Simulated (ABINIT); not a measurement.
Write the native input for ABINIT 10.8.3 (patched build) that does the following.

- Task: equation of state
- Functional: PBE
- Potentials or basis: JTH PAW PBE v2.0
- Cutoff: 599 eV
- k mesh: 8 × 8 × 8
- Occupations: fermi-dirac, width 0.05 eV
- Spin: no spin polarisation
- Fine-grid cutoff: 1197.3 eV
- Exchange and correlation inside the PAW spheres: full angular mesh (pawxcdev 0, this build's default; the released program takes 1)

The system is CdAu.

```
Au Cd
1.0
     3.32000    0.00000    0.00000
     0.00000    3.32000    0.00000
     0.00000    0.00000    3.32000
Au Cd
1 1
Direct
  0.00000 0.00000 0.00000
  0.50000 0.50000 0.50000
```

One way to write it, as run:

run.abi

```
# Datasets: one volume each
ndtset 7
getwfk -1
scalecart1 3*0.9795861087
scalecart2 3*0.9864848297
scalecart3 3*0.9932883884
scalecart4 3*1.0000000000
scalecart5 3*1.0066227096
scalecart6 3*1.0131594038
scalecart7 3*1.0196128224

# Pseudopotentials
pp_dirpath "./"
pseudos "Au.GGA_PBE-JTH.xml, Cd.GGA_PBE-JTH.xml"

# Structure
acell 6.2738907338 6.2738907338 6.2738907338
rprim
     1.0000000000     0.0000000000     0.0000000000
     0.0000000000     1.0000000000     0.0000000000
     0.0000000000     0.0000000000     1.0000000000
ntypat 2
znucl 79 48
natom 2
typat 1 2
xred
     0.0000000000     0.0000000000     0.0000000000
     0.5000000000     0.5000000000     0.5000000000

# Plane-wave basis
ecut 22.0
pawecutdg 44.0

# k points
kptopt 1
ngkpt 8 8 8
nshiftk 1
shiftk 0.0 0.0 0.0

# Exchange and correlation
ixc 11

# Bands and occupations
nband 16
occopt 3
tsmear 0.05 eV

# SCF cycle
nstep 100
tolvrs 1.0e-9

# Output
iomode 3
prtwf 1
prtden 0
prteig 0
prtebands 0
```

Potentials or basis: JTH PAW PBE v2.0.

Run with:

```bash
$ abinit run.abi > log 2>&1
```

Results of the run:

```json
{
 "Equilibrium volume": "19.42 Å³/atom (rough: see the caveat)",
 "Bulk modulus": "93 GPa (rough)"
}
```

Caveat: pressures at fixed basis lie under the slope of the energies; the minimum lies near or beyond the end of the volumes run.

It took 2.6 min on 1 thread of Arm Neoverse V2, on a shared host, peak memory 0.16 GiB.
